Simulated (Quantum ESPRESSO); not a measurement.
MnAu:

```
Au Mn
1.0
     3.20776    0.00000    0.00000
     0.00000    3.20776    0.00000
     0.00000    0.00000    3.20776
Au Mn
1 1
Cartesian
  0.0000 0.0000 0.0000
  1.6039 1.6039 1.6039
```

The cell comes from a database or a generator and needn't be the stable form of this composition.

Base run:

```yaml
Program: Quantum ESPRESSO 7.5
Functional: PBEsol
Potentials_or_basis: GBRV 1.5 PBEsol
Cutoff: 612 eV
Density_cutoff: 4898 eV
k_mesh: 8 × 8 × 8
Occupations: fermi-dirac, width 0.05 eV
Spin: collinear spin, ferromagnetic start
Starting_moments: "[0.0, 4.0] μB"
Hubbard_terms: Au d U = 5 eV, Mn d U = 5 eV
```

Its results: band gap on the k mesh none (metal or under the smearing width); pressure 9.3 GPa; net moment 4.72 μB per cell; site moments Au +0.04; Mn +4.51 μB.

Task: The run is repeated on the same cell with these changes: hubbard terms from Au d U = 5 eV, Mn d U = 5 eV to Au d U = 2 eV, Mn d U = 2 eV. What comes out?

Result: Band gap on the k mesh none (metal or under the smearing width); pressure 1.0 GPa; net moment 4.45 μB per cell; site moments Au +0.06; Mn +4.25 μB.

Caveats: the U is typed as a test and isn't derived for this compound.

Not every run made on this cell is shown here.

Run times: of two timed runs behind this (PBEsol+U single point; inputs of 2 atoms), the shorter took 10 s of wall time and the longer 11 s, on 2 MPI ranks of AMD EPYC 9R45 (Zen 5). Launch command: `OMP_NUM_THREADS=1 mpirun -n 2 pw.x -nk 2 -in pw.in > pw.out`. The hosts were shared with other jobs, which can slow a run.
